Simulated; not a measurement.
# FeSbO4: magnetic states, part 3 of 4

The task, for FeSbO4: find which magnetic order is lowest.

DFT PBE, scalar-relativistic, plane waves, PAW for the base; runs at other levels say so in their headings and inputs. The steps go on from the part before. Steps at another level of theory say so in their titles or inputs.

## 6. Magnetic start with U = 3 eV: ferromagnetic

input.yaml

```yaml
crystal:
  lattice:
    - [3.2363364005, -3.3488517124, 0.0]
    - [3.2363364005, 3.3488517124, 0.0]
    - [0.0, 0.0, 3.07510828]
  atoms:
    - { symbol: Fe, position: [0.5, 0.5, 0.5], spin: 4.0 }
    - { symbol: Sb, position: [0.0, 0.0, 0.0] }
    - { symbol: O, position: [0.30264023, 0.30264023, 0.0] }
    - { symbol: O, position: [0.69735977, 0.69735977, 0.0] }
    - { symbol: O, position: [0.19291241, 0.80708759, 0.5] }
    - { symbol: O, position: [0.80708759, 0.19291241, 0.5] }
basis:
  ecutwfc: 420
kpoints:
  mp_grid: { grid: [8, 8, 12] }
hamiltonian:
  xc: pbe
  hubbard: { sites: [{ species: Fe, l: d, u_eff: 3.0 }] }
scf:
  occupations: { method: gaussian, width: 0.05 }
output:
  forces: true
  stress: true
  eigenvalues: true
  populations: true
magnetization:
  spin_polarized: true
```

On the command line:

```console
> dft run input.yaml --threads 1 --pin off --max-ram 2560MiB --backend cpu --events-out ev --progress --plain --runs-dir out
```

Output:

```text
Warning: RAYON_NUM_THREADS=1 ignored (pool sized by the plan → 1); use --threads N
Fe: projections on atomic orbitals take those of the free atom [Ne] 3s2 3p6 3d6 4s2, of charge +0.00 (hamiltonian.pseudopotentials.projection_atoms); the dataset's partial waves leave at most 1.1e-6 of an orbital's norm unspanned inside its sphere
Sb: projections on atomic orbitals take those of the free atom [Kr] 4d10 5s2 5p3, of charge +0.00 (hamiltonian.pseudopotentials.projection_atoms); the dataset's partial waves leave at most 3.6e-6 of an orbital's norm unspanned inside its sphere
O: projections on atomic orbitals take those of the free atom [He] 2s2 2p4, of charge +0.00 (hamiltonian.pseudopotentials.projection_atoms); the dataset's partial waves leave at most 1.9e-8 of an orbital's norm unspanned inside its sphere
Engine: dft, aarch64-unknown-linux-gnu
Pseudopotentials: kind: paw
Pseudopotential: Fe, paw, valence charge 16, recommended cutoff 420 eV (normal), Fe.paw
Pseudopotential: Sb, paw, valence charge 15, recommended cutoff 420 eV (normal), Sb.paw
Pseudopotential: O, paw, valence charge 6, recommended cutoff 420 eV (normal), O.paw
Functional definition: PBE
  parameter kappa = 0.804
  parameter beta = 0.06672455060314922
  exchange = pbe_x(kappa = kappa, mu = beta*pi^2/3)
  correlation = pbe_c(beta = beta)
Crystal: 6 atoms, lattice volume = 66.656 Å³
Basis set: ecut = 420 eV, 1291 PW (Γ), exchange–correlation on 64×64×48 points (8 copies of the dense FFT grid, shifted against one another)
Bands: 36, of which v1, the nominal top of the filled ones, is band 28 counted from 1 (27 counted from 0)
Symmetry: 8 space group operations
Space group: Cmmm (ITA 65), of the structure as read, at distance tolerance 4.1e-5 Å
Magnetic group: BNS 65.481 (UNI 579), of the structure as read, at distance tolerance 4.1e-5 Å
k-points: 147 of 768
Non-local potential: Fe, projectors of the file, l = 0: 3, l = 1: 2, l = 2: 3, l = 3: 1
Non-local potential: Sb, projectors of the file, l = 0: 2, l = 1: 2, l = 2: 2, l = 3: 2
Non-local potential: O, projectors of the file, l = 0: 2, l = 1: 2, l = 2: 1
PAW form: soft (Blöchl's): semilocal exchange-correlation on the pseudo side does not see the compensation charge
PAW one-centre angular grid: Fe, 590 points (default); XC on 64 Gauss nodes
PAW one-centre angular grid: Sb, 590 points (default); XC on 64 Gauss nodes
PAW one-centre angular grid: O, 110 points (default); XC on 64 Gauss nodes
Initial density: superposition of atomic densities (chi_scale 0.1, normalization cell, long waves kept (reshape's long-wave potential 0.04 eV rms))
Starting moments: Σ|m| = 4 μB on 1 of 6 sites
Initial wavefunctions: pseudopotential atomic-orbital guess
Functional: x = pbe(κ = 0.804, μ = 0.2195149727645171), c = pbe(β = 0.06672455060314922)
SCF iter   1: F=—  HF=-13233.019198 eV  |F-HF|=—  |Δ(HF+E_count)|=         —  Δρ=1.75e-1 (↑5.40e-2 ↓1.75e-1)  dr2=3.90e1  dr2_m=2.65e0  M=3.065 μB ∫|m|=3.077 μB  β_m=0.30  ethr=3.10e-3  ⟨swp⟩=5.8  Hψ=43334  notcnv=0  defer=4
preconditioner: auto → Kerker (q_TF=auto, 2.642 Å⁻¹)  [metal: Δε(μ)=0.001 eV  Ē_g=18.136 eV  σ=0.050 eV  W_gap=0.01  n_scr=18 (ndim 8)  ℏωp=31.2 eV  f_vac=0.000  D(μ)=7.50/eV (n_scr^D=100)]
spin=Collinear: Kerker preconditioning applied to the charge; magnetization (m = ρ↑ − ρ↓) channel mixes plain (no charge-response kernel on spin).
SCF iter   2: F=—  HF=-13231.750505 eV  |F-HF|=—  |Δ(HF+E_count)|=    1.27e0  Δρ=1.00e-1 (↑5.55e-2 ↓1.00e-1)  dr2=6.79e0  dr2_m=1.92e0  M=5.000 μB ∫|m|=5.000 μB  β_m=1.00  ethr=3.10e-3  ⟨swp⟩=3.2  Hψ=24454  notcnv=0  defer=978
preconditioner: auto → Resta (q_TF=auto, 2.642 Å⁻¹)  ε∞=3.8  [insulator: Δε(μ)=0.176 eV  Ē_g=18.579 eV  σ=0.050 eV  W_gap=0.98  n_scr=18 (ndim 8)  ℏωp=31.2 eV  f_vac=0.000  D(μ)=0.00/eV (n_scr^D=0)  ε∞_Penn≈3.8]
spin=Collinear: Resta preconditioning applied to the charge; magnetization (m = ρ↑ − ρ↓) channel mixes plain (no charge-response kernel on spin).
SCF iter   3: F=—  HF=-13230.525413 eV  |F-HF|=—  |Δ(HF+E_count)|=    1.23e0  Δρ=3.46e-2 (↑3.46e-2 ↓3.32e-2)  dr2=2.18e0  dr2_m=6.59e-3  M=5.000 μB ∫|m|=5.003 μB  β_m=0.30  ethr=3.10e-3  ⟨swp⟩=2.8  Hψ=20370  notcnv=0  defer=952
SCF iter   4: F=—  HF=-13230.774732 eV  |F-HF|=—  |Δ(HF+E_count)|=   2.49e-1  Δρ=2.20e-2 (↑1.28e-2 ↓2.20e-2)  dr2=3.28e-1  dr2_m=5.22e-2  M=4.991 μB ∫|m|=4.994 μB  β_m=0.30  ethr=3.10e-3  ⟨swp⟩=2.8  Hψ=21672  notcnv=0  defer=956
SCF iter   5: F=—  HF=-13231.004163 eV  |F-HF|=—  |Δ(HF+E_count)|=   2.29e-1  Δρ=1.18e-2 (↑8.59e-3 ↓1.18e-2)  dr2=2.25e-1  dr2_m=7.52e-3  M=5.000 μB ∫|m|=5.005 μB  β_m=1.00  ethr=5.97e-4  ⟨swp⟩=2.6  Hψ=21097  notcnv=0  defer=957
SCF iter   6: F=—  HF=-13231.062549 eV  |F-HF|=—  |Δ(HF+E_count)|=   5.84e-2  Δρ=4.53e-3 (↑4.53e-3 ↓3.15e-3)  dr2=3.68e-2  dr2_m=1.41e-3  M=5.000 μB ∫|m|=5.006 μB  β_m=0.30  ethr=4.10e-4  ⟨swp⟩=2.0  Hψ=14362  notcnv=0  defer=953
SCF iter   7: F=—  HF=-13231.121018 eV  |F-HF|=—  |Δ(HF+E_count)|=   5.85e-2  Δρ=2.82e-3 (↑2.82e-3 ↓1.61e-3)  dr2=9.80e-3  dr2_m=1.39e-3  M=5.000 μB ∫|m|=5.007 μB  β_m=0.30  ethr=6.70e-5  ⟨swp⟩=2.0  Hψ=17057  notcnv=0  defer=952
SCF iter   8: F=—  HF=-13231.150494 eV  |F-HF|=—  |Δ(HF+E_count)|=   2.95e-2  Δρ=1.78e-3 (↑1.77e-3 ↓1.78e-3)  dr2=5.39e-4  dr2_m=1.71e-3  M=5.000 μB ∫|m|=5.007 μB  β_m=0.30  ethr=1.78e-5  ⟨swp⟩=2.0  Hψ=16867  notcnv=0  defer=952
SCF iter   9: F=—  HF=-13231.165953 eV  |F-HF|=—  |Δ(HF+E_count)|=   1.55e-2  Δρ=1.84e-3 (↑1.16e-3 ↓1.84e-3)  dr2=1.10e-3  dr2_m=1.11e-3  M=5.000 μB ∫|m|=5.007 μB  β_m=0.30  ethr=9.79e-7  ⟨swp⟩=2.0  Hψ=18715  notcnv=0  defer=949
SCF iter  10: F=—  HF=-13231.173498 eV  |F-HF|=—  |Δ(HF+E_count)|=   7.55e-3  Δρ=8.98e-4 (↑8.25e-4 ↓8.98e-4)  dr2=1.19e-5  dr2_m=4.49e-4  M=5.000 μB ∫|m|=5.008 μB  β_m=1.00  ethr=9.79e-7  ⟨swp⟩=2.0  Hψ=18576  notcnv=0  defer=949
SCF iter  11: F=—  HF=-13231.177546 eV  |F-HF|=—  |Δ(HF+E_count)|=   4.05e-3  Δρ=2.60e-4 (↑2.21e-4 ↓2.60e-4)  dr2=4.15e-5  dr2_m=2.41e-5  M=5.000 μB ∫|m|=5.008 μB  β_m=1.00  ethr=2.16e-8  ⟨swp⟩=3.0  Hψ=21546  notcnv=0  defer=949
SCF iter  12: F=—  HF=-13231.179458 eV  |F-HF|=—  |Δ(HF+E_count)|=   1.91e-3  Δρ=4.09e-4 (↑1.42e-4 ↓4.09e-4)  dr2=1.44e-4  dr2_m=1.59e-5  M=5.000 μB ∫|m|=5.008 μB  β_m=1.00  ethr=2.16e-8  ⟨swp⟩=2.3  Hψ=18061  notcnv=0  defer=949
SCF iter  13: F=—  HF=-13231.180420 eV  |F-HF|=—  |Δ(HF+E_count)|=   9.62e-4  Δρ=8.84e-5 (↑8.10e-5 ↓8.84e-5)  dr2=1.71e-5  dr2_m=1.08e-6  M=5.000 μB ∫|m|=5.008 μB  β_m=0.30  ethr=2.16e-8  ⟨swp⟩=2.0  Hψ=17757  notcnv=0  defer=949
Mixer restart at iter 13: flushing history
spin-set hold released at iteration 13 (settled: charge residual and site-moment steps within their bounds): the magnetisation degrees of freedom join the quasi-Newton model from the next iteration; the mixer history was flushed
SCF iter  14: F=—  HF=-13231.180985 eV  |F-HF|=—  |Δ(HF+E_count)|=   5.65e-4  Δρ=9.16e-5 (↑5.49e-5 ↓9.16e-5)  dr2=8.48e-6  dr2_m=1.76e-6  M=5.000 μB ∫|m|=5.009 μB  β_m=0.65  ethr=2.16e-8  ⟨swp⟩=2.0  Hψ=17723  notcnv=0  defer=949
SCF iter  15: F=—  HF=-13231.181576 eV  |F-HF|=—  |Δ(HF+E_count)|=   5.91e-4  Δρ=1.01e-4 (↑3.33e-5 ↓1.01e-4)  dr2=8.35e-6  dr2_m=1.52e-6  M=5.000 μB ∫|m|=5.009 μB  β_m=0.66  ethr=1.54e-8  ⟨swp⟩=2.5  Hψ=17867  notcnv=0  defer=949
SCF iter  16: F=—  HF=-13231.181576 eV  |F-HF|=—  |Δ(HF+E_count)|=   1.02e-7  Δρ=6.18e-5 (↑3.46e-5 ↓6.18e-5)  dr2=3.33e-6  dr2_m=3.56e-7  M=5.000 μB ∫|m|=5.009 μB  β_m=0.62  ethr=1.52e-8  ⟨swp⟩=2.0  Hψ=17417  notcnv=0  defer=949
SCF iter  17: F=—  HF=-13231.181576 eV  |F-HF|=—  |Δ(HF+E_count)|=   8.33e-8  Δρ=2.40e-5 (↑9.47e-6 ↓2.40e-5)  dr2=3.57e-7  dr2_m=7.40e-8  M=5.000 μB ∫|m|=5.009 μB  β_m=0.81  ethr=6.05e-9  ⟨swp⟩=1.5  Hψ=11919  notcnv=0  defer=949
iter 18 met the thresholds in force, and the SCF goes on: an eigenvalue changes by 1.18 meV, over its tolerance of 0.50 meV (output.eigenvalues, Limitations)
SCF iter  18: F=-13231.181576 eV  HF=-13231.181576 eV  |F-HF|=3.48e-8  |Δ(HF+E_count)|=   7.80e-8  Δρ=7.06e-6 (↑3.11e-6 ↓7.06e-6)  dr2=4.51e-8  dr2_m=5.22e-9  M=5.000 μB ∫|m|=5.009 μB  β_m=0.84  ethr=1.82e-10  ⟨swp⟩=8.6  Hψ=48957  notcnv=0
iter 19 met the thresholds in force, and the SCF goes on: an eigenvalue changes by 0.25 meV, over its tolerance of 0.06 meV (output.eigenvalues, Limitations)
SCF iter  19: F=-13231.181576 eV  HF=-13231.181576 eV  |F-HF|=1.31e-8  |Δ(HF+E_count)|=  1.20e-10  Δρ=2.80e-6 (↑2.55e-6 ↓2.80e-6)  dr2=1.55e-8  dr2_m=5.12e-11  M=5.000 μB ∫|m|=5.009 μB  β_m=1.00  ethr=8.19e-11  ⟨swp⟩=2.0  Hψ=35066  notcnv=0
Mixer restart at iter 19: flushing history
SCF iter  20: F=-13231.181576 eV  HF=-13231.181576 eV  |F-HF|=1.39e-7  |Δ(HF+E_count)|=   3.04e-8  Δρ=7.81e-6 (↑7.36e-6 ↓7.81e-6)  dr2=1.48e-7  dr2_m=3.59e-10  M=5.000 μB ∫|m|=5.009 μB  β_m=1.00  ethr=2.81e-11  ⟨swp⟩=3.0  Hψ=19347  notcnv=0  κ⁻¹=1.0e0(r=1)
SCF iter  21: F=-13231.181576 eV  HF=-13231.181576 eV  |F-HF|=1.09e-10  |Δ(HF+E_count)|=   3.30e-8  Δρ=1.72e-7 (↑1.09e-7 ↓1.72e-7)  dr2=1.26e-10  dr2_m=2.11e-12  M=5.000 μB ∫|m|=5.009 μB  ethr=2.81e-11  ⟨swp⟩=2.0  Hψ=35478  notcnv=0
SCF 1 converged in 21 iterations: F = -13231.181576 eV  dr2 = 1.26e-10
SCF converged after 21 iterations
an eigenvalue changed by more than its tolerance at an iteration that met the thresholds in force, so the SCF went on 2 times, its first undamped step at iteration 19: the last check found none over its tolerance
Magnetization: 5.0000 μB (30.0000 up, 25.0000 down)
Absolute magnetization: 5.0086 μB (∫|ρ↑−ρ↓|, with the PAW one-centre terms)
Spin contamination: 0.0046 ħ² per cell (⟨S²⟩ above its minimum at these occupations)
Per-site moments (μB) at R_I (Å): [(3.930856329870652, 0.8245811042132554), (0.012669568647537028, 0.808042613898871), (0.20912562426676, 0.808042613898871), (0.20912562426675985, 0.808042613898871), (0.09693812284745444, 0.8284493226717908), (0.09693812284745472, 0.8284493226717908)]
Free energy (F): -13231.181576 eV
Harris-Foulkes:  -13231.181576 eV  (|F-HF|=1.09e-10)
Internal energy: -13231.181576 eV  (E = F + TS)
E sigma→0 (E₀):  -13231.181576 eV
Fermi energy:    10.450012 eV
--- Per-component energies (eV) ---
  E_band       = -507.312451
  E_kinetic    = 1246.910202
  E_local      = -5491.536730  (includes V_loc(G=0)·N_el)
  E_nonlocal   = 789.819116
  E_hartree    = 2262.127303
  E_xc         = -547.523694
  E_vxc        = -619.871356  (∫ρ·V_xc dr)
  E_hubbard    = 1.012269  (on-site DFT+U / exact-exchange correction)
  E_vhub       = -6.653734  (the Hubbard potential's part of the band-sum identity)
  E_paw        = -6584.104409  (= ΣΔE_a)
  E_vpaw       = -950.245079  (= ΣTr[D̂ρ^β])
  E_aug_tail   = 0.010482  (compensation charges beyond the density's cutoff)
  E_ewald      = -4907.896115
  E_smearing   = -0.000000  (= −TS)
  E_closure    = 0.000000  (closes the sum)
  Σ components = -13231.181576   (vs F -13231.181576, Δ=0.00e0)
--- Forces (eV/Å), atoms counted from 1 ---
  atom   1  Fe    -0.00000000     0.00000000     0.00000000
  atom   2  Sb     0.00000000     0.00000000     0.00000000
  atom   3  O      0.15073166     0.00000000     0.00000000
  atom   4  O     -0.15073166     0.00000000     0.00000000
  atom   5  O      0.00000000    -0.25449228     0.00000000
  atom   6  O      0.00000000     0.25449228     0.00000000
  max |Σ_I F_I| component: 5.55e-17 eV/Å
--- Stress (GPa, compression-positive) ---
        7.792105       0.000000       0.000000
        0.000000       7.771430       0.000000
        0.000000       0.000000      10.043041
  P = ⅓ Tr σ = 8.5355 GPa (85.355 kbar)
--- Band table (eV; the first three rows and the last of 294) ---
  k-point 0 ↑: bands = ["-81.1757", "-47.1437", "-47.1272", "-47.1144", "-19.3765", "-19.1901", "-19.1851", "-19.0486", "-19.0019", "-10.2828", "-8.1322", "-7.6346", "-7.2345", "0.7534", "3.0690", "3.1001", "3.4454", "4.1860", "4.5387", "4.9022", "5.1704", "5.7476", "6.8832", "7.6692", "8.0221", "8.5770", "8.7750", "8.9196", "9.4871", "10.1325", "11.6263", "14.9953", "18.0278", "18.0582", "19.9768", "20.6387"]
  k-point 1 ↑: bands = ["-81.1756", "-47.1436", "-47.1270", "-47.1161", "-19.3608", "-19.2009", "-19.1866", "-19.0480", "-19.0062", "-10.2226", "-8.0681", "-7.6389", "-7.2426", "0.7663", "3.0701", "3.0805", "3.4771", "4.1155", "4.2063", "5.0626", "5.3421", "5.7942", "6.9045", "7.4188", "7.7236", "8.4766", "8.7860", "8.8536", "9.4223", "10.0023", "11.9953", "15.3703", "18.0837", "18.2295", "19.9501", "20.7684"]
  k-point 2 ↑: bands = ["-81.1753", "-47.1433", "-47.1264", "-47.1206", "-19.3199", "-19.2435", "-19.1749", "-19.0462", "-19.0176", "-10.0453", "-7.8894", "-7.6510", "-7.2779", "0.7864", "3.0319", "3.0343", "3.5656", "3.7619", "3.9338", "5.4300", "5.4758", "5.8129", "6.9346", "6.9707", "7.1781", "8.1557", "8.6078", "8.8103", "9.2344", "9.7142", "12.8116", "16.3110", "18.0487", "18.7237", "20.1713", "20.9450"]
  k-point 146 ↓: bands = ["-76.1570", "-42.2532", "-42.2461", "-42.2185", "-19.4006", "-19.2042", "-19.0504", "-19.0439", "-19.0258", "-8.5363", "-7.3665", "-7.2815", "-7.0194", "0.0350", "3.1211", "3.2196", "5.3675", "5.5461", "6.2708", "7.3590", "7.5062", "8.3346", "8.3428", "8.9638", "9.0485", "11.5091", "11.8234", "11.9664", "12.5551", "12.7295", "13.9105", "17.8044", "18.3452", "20.0403", "20.6251", "22.8414"]
Occupation matrices written to <dir>
--- Löwdin populations: 6 sites ---
  site symbol       q [e]    m [muB]
     0     Fe     14.3348     4.1026
     1     Sb     12.7556     0.0222
     2      O      6.9188     0.2949
     3      O      6.9188     0.2949
     4      O      6.8699     0.1268
     5      O      6.8699     0.1268
  spilling = 0.006040 (of n_electrons = 55.000000)
```

Run time: 2.1 min. Hardware: 1 thread of Arm Neoverse V1, shared host; peak memory 0.92 GiB.

This run gives -2205.1969 eV/atom at zero smearing, pressure 8.54 GPa, largest force 0.254 eV/Å and a gap of 0.63 eV on the mesh. Site moments in spheres: Fe +3.93, O +0.21 (×2), O +0.10 (×2) μB; cell moment 5.00 μB.

(Continued in part 4 of 4.)
